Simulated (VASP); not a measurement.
Set up this calculation in VASP 6.6.1, as the native input.

- Task: single point
- Functional: PBE
- Potentials or basis: VASP PAW PBE potentials, release 64 (In_d, As)
- Cutoff: 520 eV
- k mesh: 7 × 7 × 4
- Occupations: gaussian, width 0.02 eV
- Spin: no spin polarisation
- Further INCAR settings: ALGO = Normal; EDIFF = 1e-07

The structure of InAs lies in POSCAR:

```
InAs
1.0
    4.3113997005      0.0000000000      0.0000000000
   -2.1556998503      3.7337816665      0.0000000000
    0.0000000000      0.0000000000      7.0887855800
In As
2 2
Direct
    0.3333333333      0.6666666667      0.0005881400
    0.6666666667      0.3333333333      0.5005881400
    0.3333333333      0.6666666667      0.3749118600
    0.6666666667      0.3333333333      0.8749118600
```

Measurements of this composition are mostly on another form, of space group No. 216.

The input as run:

INCAR

```
SYSTEM = InAs
PREC = Accurate
ENCUT = 520
EDIFF = 1E-7
ISMEAR = 0
SIGMA = 0.02
LREAL = .FALSE.
LASPH = .TRUE.
NELM = 60
ALGO = Normal
ISIF = 2
LWAVE = .FALSE.
LCHARG = .TRUE.
GGA = PE
LELF = .TRUE.
LVHAR = .TRUE.
```

KPOINTS

```
Automatic mesh
0
G
  7 7 4
  0 0 0
```

Potentials or basis: VASP PAW PBE potentials, release 64 (In_d, As).

Launch:

```sh
$ cat potpaw_PBE.64/In_d/POTCAR potpaw_PBE.64/As/POTCAR > POTCAR
$ mpirun -np 1 vasp_std > vasp.out
```

It gave:

```yaml
Pressure: 2.0 GPa
Largest_force: 0.010 eV/Å
Band_gap_on_the_k_mesh: none (metal or under the smearing width)
```

Caveat: this crystal is a semiconductor, whose small gap the functional closes, so the metal is an error of the method.

Run time: 37 s on 1 thread of AMD EPYC 9R45 96-Core Processor (Zen 5), on a shared host, peak memory 0.22 GiB.
